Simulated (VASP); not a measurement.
# Li2S: single point with r2SCAN

The system is Li2S.

```
Li S
1.0
     0.00000    2.84450    2.84450
     2.84450    0.00000    2.84450
     2.84450    2.84450    0.00000
Li S
2 1
Direct
  0.24200 0.23575 0.26276
  0.76824 0.74077 0.75511
  0.99778 0.00508 0.99613
```

```
Program             : VASP 6.6.1
Task                : single point
Functional          : r2SCAN
Potentials or basis : VASP PAW PBE potentials, release 64 (Li_sv, S)
Cutoff              : 520 eV
k mesh              : 3 × 3 × 3
Occupations         : gaussian, width 0.01 eV
Spin                : no spin polarisation
```

```
Largest force          : 0.239 eV/Å
Band gap on the k mesh : 4.54 eV, indirect (least direct gap 4.95 eV)
```

Forces on the atoms (eV/Å):
```
Li  -0.008 -0.012  0.212
Li   0.012 -0.196 -0.095
S   -0.004  0.208 -0.117
```

Levels at points of the mesh, in eV from the valence-band top:
| k point | band 4 | band 5 | band 6 | band 7 | band 8 | band 9 |
| --- | --- | --- | --- | --- | --- | --- |
| (0.00, 0.00, 0.00) | -0.17 | -0.09 | 0.00 | 4.95 | 6.80 | 6.81 |

It took 61 s on 1 thread of Intel(R) Xeon(R) Platinum 8375C CPU @ 2.90GHz (Ice Lake), with other jobs on the host, peak memory 0.16 GiB.

Caveat: the k mesh is coarse (spacing up to 0.64 Å⁻¹), so the values aren't converged; the PAW data sets were made with another functional, which shifts forces and pressure a little; an odd mesh through Γ misses points on the zone boundary, where band edges often lie.
